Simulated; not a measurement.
# ScGa3: biaxial strain in the a-b plane

The task here is to estimate one member of a computed series from the others.

Computed with an electronic-structure code (DFT r2SCAN, scalar-relativistic, plane waves, PAW, unless a step's input says otherwise).

2 further runs of the same task are left out: 2 set aside as unsound or not needed.

## The system as given

The structure is cubic, space group Pm-3m (No. 221). The conventional cell has a = 4.075 Å, b = 4.075 Å, c = 4.075 Å, α = 90.00°, β = 90.00°, γ = 90.00°. Sc (site symmetry m-3m) has 12 Ga at 2.88 Å in its first shell of neighbours. Ga (site symmetry 4/mmm) has 4 Sc at 2.88 Å and 8 Ga at 2.88 Å in its first shell of neighbours.

As a file:

```
Sc Ga
1.0
     4.07544    0.00000    0.00000
     0.00000    4.07544    0.00000
     0.00000    0.00000    4.07544
Sc Ga
1 3
Direct
  0.00000 0.00000 0.00000
  0.00000 0.50000 0.50000
  0.50000 0.00000 0.50000
  0.50000 0.50000 0.00000
```

It is the result of an earlier relaxation at this level (volume 16.92 Å³/atom; gap on the mesh: none (metal)).

The unstrained cell was computed beforehand with the same settings: E(σ→0) = -13513.4684 eV for 4 atoms, gap none (metal).

Set-up of the first run:

input.yaml reads:

```yaml
crystal:
  lattice:
    - [4.034684818, 0.0, 0.0]
    - [0.0, 4.034684818, 0.0]
    - [0.0, 0.0, 4.0998918453]
  atoms:
    - { symbol: Sc, position: [0.0, 0.0, 0.0] }
    - { symbol: Ga, position: [0.0, 0.5, 0.5] }
    - { symbol: Ga, position: [0.5, 0.0, 0.5] }
    - { symbol: Ga, position: [0.5, 0.5, 0.0] }
basis:
  ecutwfc: 500
kpoints:
  mp_grid: { grid: [14, 14, 14] }
hamiltonian:
  xc: r2scan
scf:
  occupations: { method: gaussian, width: 0.1 }
output:
  forces: true
  stress: true
  eigenvalues: true
relax:
  adjacent_minimum: "off"
  f_tol: 0.008
  max_steps: 40
  cell: { stress_tol: 0.015, fix: [a, b, gamma] }
```

Started as:

```sh
dft run input.yaml --threads 1 --pin off --max-ram 2560MiB --backend cpu --events-out ev --progress --plain --runs-dir out
```

Steps of the session up to this table: The cell strained by -1.0 %; At +1.0 %; The cell strained by -2.0 %; The cell strained by +2.0 %; Strain -3.0 %; At +3.0 %.

One of the session's tables, all rows but one given; the rest of the session is left out.

Lengths are those of the vectors of the cell that was run; stresses in GPa:

```
strain (%)  ΔE (meV/atom)  a (Å)  b (Å)  c (Å)
      -3.0           17.4  3.953  3.953  4.150
      -2.0            7.3  3.994  3.994  4.120
      -1.0              ?      ?      ?      ?
      +0.0            0.0  4.075  4.075  4.075
      +1.0            2.1  4.116  4.116  4.047
      +2.0            7.4  4.157  4.157  4.023
      +3.0           15.8  4.198  4.198  3.999
```

**Question.** Estimate the row for strain (%) = -1.0.

Worked estimate for «ΔE (meV/atom)». A straight line through the neighbours (-2.0, 7.3) and (0.0, 0.0) gives 7.3 + (0.0 − 7.3) × (-1.0 + 2.0) / (0.0 + 2.0) = 3.6; a parabola fitted to 4 rows on both sides gives 1.6.

**Answer.** ΔE (meV/atom): 1.6; a (Å): 4.035; b (Å): 4.035; c (Å): 4.094. In «ΔE (meV/atom)» the line misses by +2.0 and the parabola by 0.0.

ΔE is over the unstrained cell. Stress in GPa, positive in compression, on the Cartesian axes of the input. 

Wall-clock times with 4 atoms in the input: r2SCAN single point, 32 s; r2SCAN cell relaxation (7 runs), 2.5 to 5.3 min each. They ran on one thread of Arm Neoverse V1 or Intel Xeon at 2.5 GHz (Skylake/Cascade Lake). Each time covers all that its run computed. The hosts were shared with other jobs. The program was a development build.
